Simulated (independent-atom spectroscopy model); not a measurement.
## SrH₄O₃: calculated X-ray and electron spectroscopy data

Density 3.122 g/cm³ (from a DFT-relaxed cell); formula mass 140 g/mol; mass fractions Sr 62.7 %, H 2.9 %, O 34.4 %.

**X-ray fluorescence.** Simulated primary fluorescence of a thick homogeneous sample (Sherman equation, xraylib cascade cross sections); no secondary enhancement or detector response. Only a fixed set of main lines is modelled (Kα, Kβ; from Sc Lℓ, Lη, Lα, Lβ1-4,6,15, Lγ1-3; from Gd Mα and Mβ, which are rough), and Siegbahn partners within 80 eV are merged at their weighted mean. Lines under 1 keV or 0.3 % are left out.

Conditions: 30 keV photons, incidence 30°, take-off 60° from the surface.

```
energy (keV)  assignment  relative intensity  depth (μm)
      14.142    Sr Kα1,2               100.0          70
      15.832    Sr Kβ1,3                17.7          78
      16.085      Sr Kβ2                 2.3          79
```

The depth is the 1/e sampling depth of each line in this geometry.

**Photoelectron survey.** Simulated survey. Each area is atoms × Dirac-Hartree-Slater cross section × dipole angular factor (unpolarised light) × TPP-2M mean free path, with flat transmission and tabulated elemental binding energies, so there are no chemical shifts. The TPP-2M gap parameter is set to 0, which shortens the paths if the solid is an insulator. Listed are full shells bound by more than 14 eV, with kinetic energy above 150 eV and area above 1 % of the strongest (a doublet is listed only if both partners pass the cuts on binding and kinetic energy, and then whole if its stronger partner passes 1 %); Auger lines and the 2s levels of N, O and F are left out, and shallow levels are bands in real solids.

Conditions: photon energy 1486.7 eV, 54.7° between source and analyser.

Peaks as binding energy (eV) (assignment, relative intensity): 20.1 (Sr 4p3/2, 8.1), 21.6 (Sr 4p1/2, 4.2), 38.9 (Sr 4s, 4.6), 134.2 (Sr 3d5/2, 44.4), 136.0 (Sr 3d3/2, 30.5), 270.0 (Sr 3p3/2, 60.5), 280.3 (Sr 3p1/2, 31.0), 358.7 (Sr 3s, 24.7), 532.0 (O 1s, 100.0).

**Core-loss edges.** Simulated for a thin specimen: atoms × partial cross section (first Born approximation, Dirac-Hartree-Slater continuum), single scattering, no white lines or giant resonances. Listed are K, p, d and f edges from 35 to 3200 eV; where a pair is split by more than 0.35 of the window only the lower edge is given, and overlap of windows is ignored.

Conditions: 100 keV beam, collection semi-angle 50 mrad, window 50 eV.

| edge (eV) | assignment | relative intensity | cross section (b) |
| --- | --- | --- | --- |
| 134 | Sr M4,5 | 100.0 | 38700 |
| 270 | Sr M2,3 | 14.1 | 5450 |
| 532 | O K | 12.5 | 1610 |
| 1940 | Sr L3 | 0.44 | 172 |

**Electron mean free paths.** Computed with TPP-2M (inelastic) and free-atom Dirac partial waves (elastic, transport); the effective attenuation length for overlayers is L = λ(1 − 0.738 ω) with albedo ω = λ/(λ + λ_tr). The TPP-2M gap parameter is set to 0, which shortens the paths if the solid is an insulator. Both formulas are extrapolated above 2 keV.

TPP-2M valence count per formula unit: 24; free-electron plasmon energy 21.1 eV.

```
energy (eV)  inelastic λ (nm)  elastic (nm)  transport (nm)  albedo  attenuation length (nm)
        200             0.731         0.572            1.91   0.277                    0.581
        458              1.24         0.967            4.57   0.213                     1.04
        700              1.68          1.26            7.57   0.182                     1.46
       1200              2.54          1.80            15.5   0.141                     2.28
       2000              3.81          2.56            31.6   0.108                     3.51
       3000              5.30          3.42            57.6   0.084                     4.97
       8000              12.1          7.13             266   0.043                     11.7
       9310              13.7          8.00             338   0.039                     13.3
```
